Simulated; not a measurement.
The system is IrO2.

```
Ir O
1.0
     4.50510    0.00000    0.00000
     0.00000    4.50510    0.00000
     0.00000    0.00000    3.15860
Ir O
2 4
Direct
  0.50000 0.50000 0.50000
  0.00000 0.00000 0.00000
  0.80770 0.19230 0.50000
  0.69230 0.69230 0.00000
  0.19230 0.80770 0.50000
  0.30770 0.30770 0.00000
```

```yaml
Program: an electronic-structure code
Task: single point
Functional: PBE
Potentials_or_basis: built-in PAW
Cutoff: "420 eV (not typed: the program's choice for these potentials)"
k_mesh: 6 × 6 × 8
Occupations: fermi-dirac, width 0.05 eV
Spin: no spin polarisation
```

On this cell: pressure 5.0 GPa; largest force 0.093 eV/Å; band gap on the k mesh none (metal or under the smearing width).

The same run follows on a disturbed copy (atoms moved at random, drawn with an rms of 0.05 Å):

```
Ir O
1.0
     4.50510    0.00000    0.00000
     0.00000    4.50510    0.00000
     0.00000    0.00000    3.15860
Ir O
2 4
Direct
  0.49191 0.50326 0.50641
  0.99513 0.00891 0.00183
  0.81173 0.19552 0.50585
  0.68559 0.69369 0.00206
  0.19784 0.80937 0.49445
  0.32571 0.30708 0.99756
```

Q: What changes?

A: The energy (extrapolated to zero smearing) moves by +27.6 meV/atom; pressure 6.3 GPa; largest force 2.205 eV/Å; band gap on the k mesh none (metal or under the smearing width).

Forces in eV/Å, atoms in the order of the input:
```
Ir   1.991  0.054 -0.947
Ir   1.338 -1.227 -0.273
O   -0.737  0.774 -0.143
O    0.189  0.333  0.256
O   -1.234  0.909  0.474
O   -1.546 -0.844  0.632
```

Stress tensor (GPa, compression positive):
```
 4.38 -0.68  0.45
-0.68  4.83 -1.58
 0.45 -1.58  9.58
```

Timing: of two timed runs behind this (PBE single point; inputs of 6 atoms), the shorter took 3 s of wall time and the longer 12 s, on 2 threads of Intel Xeon at 2.7 GHz. Launch command: `dft run input.yaml --threads 2 --pin off --max-ram 5120MiB --backend cpu --events-out ev --progress --plain --runs-dir out`. The hosts were shared, so the times are rough. The program was a development build.
